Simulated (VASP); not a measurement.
Be3N2:

```
Be N
1.0
    -4.07259    4.07259    4.07259
     4.07259   -4.07259    4.07259
     4.07259    4.07259   -4.07259
Be N
24 16
Cartesian
  3.1455 1.1854 3.0951
  4.9997 2.8872 3.0951
  -0.9271 2.8872 5.0500
  0.9271 1.1854 5.0500
  3.0951 3.1455 1.1854
  3.0951 4.9997 2.8872
  5.0500 -0.9271 2.8872
  5.0500 0.9271 1.1854
  1.1854 3.0951 3.1455
  2.8872 3.0951 4.9997
  2.8872 5.0500 -0.9271
  1.1854 5.0500 0.9271
  0.9271 2.8872 0.9775
  -0.9271 1.1854 0.9775
  4.9997 1.1854 -0.9775
  3.1455 2.8872 -0.9775
  0.9775 0.9271 2.8872
  0.9775 -0.9271 1.1854
  -0.9775 4.9997 1.1854
  -0.9775 3.1455 2.8872
  2.8872 0.9775 0.9271
  1.1854 0.9775 -0.9271
  1.1854 -0.9775 4.9997
  2.8872 -0.9775 3.1455
  3.9018 4.0726 -2.0363
  0.1708 4.0726 2.0363
  -2.0363 3.9018 4.0726
  2.0363 0.1708 4.0726
  4.0726 -2.0363 3.9018
  4.0726 2.0363 0.1708
  0.1708 0.0000 6.1089
  3.9018 0.0000 2.0363
  6.1089 0.1708 0.0000
  2.0363 3.9018 0.0000
  0.0000 6.1089 0.1708
  0.0000 2.0363 3.9018
  2.0363 2.0363 2.0363
  -2.0363 2.0363 2.0363
  2.0363 -2.0363 2.0363
  2.0363 2.0363 -2.0363
```

The cell comes from a database or a generator and needn't be the stable form of this composition.

Base run:

```yaml
Program: VASP 6.6.1
Functional: r2SCAN
Potentials_or_basis: VASP PAW PBE potentials, release 64 (Be, N)
Cutoff: 520 eV
k_mesh: 4 × 4 × 4
Occupations: fermi-dirac, width 0.02 eV
Spin: no spin polarisation
```

Its results: band gap on the k mesh 3.99 eV, direct; pressure -1.5 GPa; largest force 0.061 eV/Å.

Q: The run is repeated on the same cell with these changes: functional from r2SCAN to PBE; further incar settings from LREAL = Auto; ALGO = Normal; EDIFF = 1e-08; NBANDS = 90 to LREAL = Auto; ALGO = Fast; EDIFF = 1e-06; NBANDS = 90. What comes out?

A: Band gap on the k mesh 3.32 eV, direct; pressure 0.9 GPa; largest force 0.031 eV/Å.

Caveats: the PAW data sets were made with another functional, which shifts forces and pressure a little (some runs).

Of two timed runs behind this (inputs of 40 atoms), the shorter took 9.3 min of wall time and the longer 30 min, on one MPI rank of Intel Xeon Platinum 8488C (Sapphire Rapids). For example: PBE single point, 9.3 min. Launch command: `mpirun -np 1 vasp_std > vasp.out`. The hosts were shared, so the times are rough.
